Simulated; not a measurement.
An input and the part of its output that reports the observables at the nuclei.

The cell is a Materials Project structure (computed, not necessarily an observed phase).

```yaml
crystal:
  lattice:
    - [3.3087100373, 0.0, 0.0]
    - [-1.6543550187, 2.8654269461, 0.0]
    - [0.0, 0.0, 21.827615]
  atoms:
    - { symbol: Al, position: [0.0, 0.0, 0.659043] }
    - { symbol: Al, position: [0.3333333333, 0.6666666667, 0.044704] }
    - { symbol: Al, position: [0.3333333333, 0.6666666667, 0.26237] }
    - { symbol: Al, position: [0.6666666667, 0.3333333333, 0.952809] }
    - { symbol: Al, position: [0.6666666667, 0.3333333333, 0.544704] }
    - { symbol: Al, position: [0.0, 0.0, 0.847518] }
    - { symbol: Al, position: [0.0, 0.0, 0.159043] }
    - { symbol: Al, position: [0.3333333333, 0.6666666667, 0.452809] }
    - { symbol: Al, position: [0.6666666667, 0.3333333333, 0.76237] }
    - { symbol: Al, position: [0.0, 0.0, 0.347518] }
    - { symbol: C, position: [0.0, 0.0, 0.248856] }
    - { symbol: C, position: [0.3333333333, 0.6666666667, 0.365769] }
    - { symbol: C, position: [0.0, 0.0, 0.748856] }
    - { symbol: C, position: [0.0, 0.0, 0.50227] }
    - { symbol: C, position: [0.6666666667, 0.3333333333, 0.865769] }
    - { symbol: C, position: [0.0, 0.0, 0.00227] }
    - { symbol: "N", position: [0.3333333333, 0.6666666667, 0.12966] }
    - { symbol: "N", position: [0.6666666667, 0.3333333333, 0.62966] }
kpoints:
  mp_grid: { grid: [10, 10, 2] }
scf:
  occupations: { method: fermi_dirac, width: 0.02 }
hamiltonian:
  xc: pbe
  pseudopotentials: { kind: paw }
output:
  forces: true
  stress: true
  populations: true
  efg:
    quadrupole_moments_barn: { Al: 0.1466, "N": 0.02044 }
    contact_densities: true
  write_density: true
  write_potential: true
  elf: true
  volumetric_format: npy
```

```sh
dft run input.yaml --threads 1 --pin off --max-ram 2560MiB --backend cpu --events-out ev --progress --plain --runs-dir out
```

Of the output, the block on the nuclei alone is shown; the set-up, the SCF iterations, energies, forces and stress are cut. One atom of each set with nearly equal values is shown.

```
--- PAW observables at the nuclei: V_zz in 10²¹ V/m², potentials from the cell's mean, atoms counted from 1 ---
  atom   1  Al V_zz =    -2.139387   η = 0.0000   by run symmetry: allowed   C_q = -7.5836 MHz
            electrostatic potential = -1229.778142 V   contact ρ = 10081.737614 e/Å³
  atom   2  Al V_zz =    -3.285111   η = 0.0000   by run symmetry: allowed   C_q = -11.6450 MHz
            electrostatic potential = -1229.360604 V   contact ρ = 10082.195449 e/Å³
  atom   3  Al V_zz =    +6.342363   η = 0.0000   by run symmetry: allowed   C_q = +22.4822 MHz
            electrostatic potential = -1231.906477 V   contact ρ = 10083.219407 e/Å³
  atom   4  Al V_zz =    -4.592292   η = 0.0000   by run symmetry: allowed   C_q = -16.2786 MHz
            electrostatic potential = -1229.492988 V   contact ρ = 10083.092370 e/Å³
  atom   6  Al V_zz =    +4.111440   η = 0.0000   by run symmetry: allowed   C_q = +14.5741 MHz
            electrostatic potential = -1231.829971 V   contact ρ = 10082.687238 e/Å³
  atom  11  C  V_zz =    +1.241259   η = 0.0000   by run symmetry: allowed
            electrostatic potential = -418.368603 V   contact ρ = 867.111712 e/Å³
  atom  12  C  V_zz =    +1.451930   η = 0.0000   by run symmetry: allowed
            electrostatic potential = -418.135091 V   contact ρ = 867.383275 e/Å³
  atom  14  C  V_zz =    -0.451887   η = 0.0000   by run symmetry: allowed
            electrostatic potential = -415.719878 V   contact ρ = 867.524485 e/Å³
  atom  17  N  V_zz =    -0.907955   η = 0.0000   by run symmetry: allowed   C_q = -0.4487 MHz
            electrostatic potential = -515.387787 V   contact ρ = 1413.707182 e/Å³
```

Hardware: 1 thread of Arm Neoverse V1 (aarch64; 8 cores open to the job, memory cap 2.5 GiB, no GPU), a shared host with a load of 0.5 a core. Wall time 36 s, CPU time 36 s, peak memory 0.48 GiB.

With a gap of 0.8 eV on this mesh, small gradients can still move by 0.1 × 10²¹ V/m² or more as the k-mesh gets denser.
